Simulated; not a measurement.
**Ta2CS2 under changes of volume**

One of the cells (16.598 Å³/atom); the others are scaled copies at fixed shape and fractional positions:

```
Ta S C
1.0
     1.64392    0.94912    8.86482
    -1.64392    0.94912    8.86482
     0.00000   -1.89824    8.86482
Ta S C
2 2 1
Cartesian
  0.0000 0.0000 10.0484
  0.0000 0.0000 16.5461
  0.0000 0.0000 6.0789
  0.0000 0.0000 20.5155
  0.0000 0.0000 0.0000
```

The cell comes from a database or a generator and needn't be the stable form of this composition.

| Quantity | Value |
| --- | --- |
| Program | unnamed code |
| Functional | PBE |
| Potentials or basis | built-in PAW |
| Cutoff | 420 eV (not typed: the program's choice for these potentials) |
| k mesh | 9 × 9 × 9 |
| Occupations | fermi-dirac, width 0.05 eV |
| Spin | no spin polarisation |

```tsv
volume (Å³/atom)	energy over the lowest point (meV/atom)	pressure (GPa)	largest force (eV/Å)
15.602	47.59	14.5	1.339
15.934	22.60	9.7	0.952
16.266	7.05	5.4	0.593
16.598	0.00	1.5	0.261
16.930	0.63	-2.0	0.274
17.262	?	?	?
17.594	21.94	-8.0	0.601
```

What does the run at 17.262 Å³/atom give?

Energy over the lowest point 8.17 meV/atom; pressure -5.2 GPa; largest force 0.335 eV/Å.

Worked out: A Birch-Murnaghan fit of order 3 (a polynomial in V^(-2/3)) to the other rows has its minimum at 16.73 Å³/atom with B0 = V·E''(V) = 179 GPa and B' = 4.2 at fixed shape and positions, which overstates the stiffness. It gives 8.16 meV/atom at 17.262 Å³/atom, against the run's 8.17, and -dE/dV = -5.2 GPa, against -5.2.

Energies are extrapolated to zero smearing.

Caveats: forces of over 1 eV/Å show positions far from the minimum, so gaps and moduli don't describe the material at rest (some runs).

Cost: 7 timed runs behind this (PBE single point; inputs of 5 atoms) needed 2.3 to 3.6 s of wall time each (median 2.4 s), on 2 threads of Intel Xeon 6975P-C (Granite Rapids). Launch command: `dft run input.yaml --threads 2 --pin off --max-ram 5120MiB --backend cpu --events-out ev --progress --plain --runs-dir out`. The hosts were shared, so the times are rough. The program was a development build.
